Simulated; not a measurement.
Geometry optimisation: input, command and trajectory.

```yaml
crystal:
  lattice:
    - [3.1536456329, 0.0, 0.0]
    - [0.0, 3.1536456329, 0.0]
    - [0.0, 0.0, 3.1536456329]
  atoms:
    - { symbol: Hf, position: [0.0, 0.0, 0.0] }
    - { symbol: Co, position: [0.5, 0.5, 0.5] }
basis:
  ecutwfc: 420
kpoints:
  mp_grid: { grid: [14, 14, 14] }
hamiltonian:
  xc: pbe
scf:
  occupations: { method: gaussian, width: 0.1 }
output:
  forces: true
  stress: true
  eigenvalues: true
relax:
  adjacent_minimum: "off"
  f_tol: 0.01
  max_steps: 60
  cell: { stress_tol: 0.1 }
```

```bash
dft run input.yaml --threads 1 --pin off --max-ram 2560MiB --backend cpu --events-out ev --progress --plain --runs-dir out
```

All numbers below come from an electronic-structure code, DFT PBE, scalar-relativistic, plane waves, PAW.

Of 4 frames 3 are shown, positions in Å and forces in eV/Å; the SCF threshold varies from step to step. Steps run on the plane waves of an earlier cell, with a Pulay correction in the pressure. The basis is chosen afresh for the last frame, the zero of the energies, and at times for earlier ones too; energy and pressure step there, also at an unchanged geometry.

```xyz
2
Lattice="3.1536 0.0000 0.0000 0.0000 3.1536 0.0000 0.0000 0.0000 3.1536" Properties=species:S:1:pos:R:3:forces:R:3 pbc="T T T" step=1 free_energy_over_end_meV_per_atom=0.01 pressure_GPa=-0.16
Hf    0.0000    0.0000    0.0000    0.0000    0.0000    0.0000
Co    1.5768    1.5768    1.5768    0.0000    0.0000    0.0000
2
Lattice="3.1516 0.0000 0.0000 0.0000 3.1516 0.0000 0.0000 0.0000 3.1516" Properties=species:S:1:pos:R:3:forces:R:3 pbc="T T T" step=2 free_energy_over_end_meV_per_atom=-0.01 pressure_GPa=0.15
Hf    0.0000    0.0000    0.0000    0.0000    0.0000    0.0000
Co    1.5758    1.5758    1.5758    0.0000    0.0000    0.0000
2
Lattice="3.1526 0.0000 0.0000 0.0000 3.1526 0.0000 0.0000 0.0000 3.1526" Properties=species:S:1:pos:R:3:forces:R:3 pbc="T T T" step=4 free_energy_over_end_meV_per_atom=0.00 pressure_GPa=0.00
Hf    0.0000    0.0000    0.0000    0.0000    0.0000    0.0000
Co    1.5763    1.5763    1.5763    0.0000    0.0000    0.0000
```

It took 21 s on 1 thread of Arm Neoverse V2, with other jobs on the host, peak memory 0.39 GiB.

Spin–orbit coupling is left out, which can shift energies with elements as heavy as these. Spin polarisation was left out, and a magnetic state may lie lower.